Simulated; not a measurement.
**Al3Cu2: single point with PBE**

The system is Al3Cu2.

```
Cu Al
1.0
     4.09195    0.00000    0.00000
    -2.04598    3.54373    0.00000
     0.00000    0.00000    4.99278
Cu Al
2 3
Direct
  0.66667 0.33333 0.16049
  0.33333 0.66667 0.83951
  0.66667 0.33333 0.65007
  0.33333 0.66667 0.34993
  0.00000 0.00000 0.00000
```

The cell comes from a database or a generator and needn't be the stable form of this composition.

- Program: an electronic-structure code
- Task: single point
- Functional: PBE
- Potentials or basis: built-in PAW
- Cutoff: 420 eV (not typed: the program's choice for these potentials)
- k mesh: 8 × 8 × 6
- Occupations: fermi-dirac, width 0.05 eV
- Spin: no spin polarisation

```json
{"Pressure": "3.8 GPa", "Largest force": "0.097 eV/Å", "Band gap on the k mesh": "none (metal or under the smearing width)"}
```

Forces on the atoms (eV/Å):
```
Cu   0.000  0.000 -0.004
Cu   0.000  0.000  0.004
Al   0.000  0.000 -0.097
Al   0.000  0.000  0.097
Al   0.000  0.000  0.000
```

Stress tensor (GPa, compression positive):
```
3.91 0.00 0.00
0.00 3.91 0.00
0.00 0.00 3.70
```

Levels at points of the mesh, in eV from the Fermi level:
| k point | band 21 | band 22 | band 23 | band 24 | band 25 | band 26 |
| --- | --- | --- | --- | --- | --- | --- |
| (0.00, 0.00, 0.00) | -3.58 | -0.15 | -0.15 | 1.38 | 1.38 | 2.57 |
| (0.00, 0.00, -0.50) | 1.21 | 1.21 | 1.35 | 1.35 | 1.80 | 2.46 |
| (0.00, -0.50, 0.00) | -3.03 | -2.98 | -2.56 | -0.75 | -0.03 | 0.43 |
| (0.00, -0.50, -0.50) | -4.06 | -3.46 | -1.74 | -0.14 | 0.80 | 0.98 |

Wall time 2.6 s on 2 threads of Intel(R) Xeon(R) 6975P-C (Granite Rapids) (shared host), peak memory 0.45 GiB.
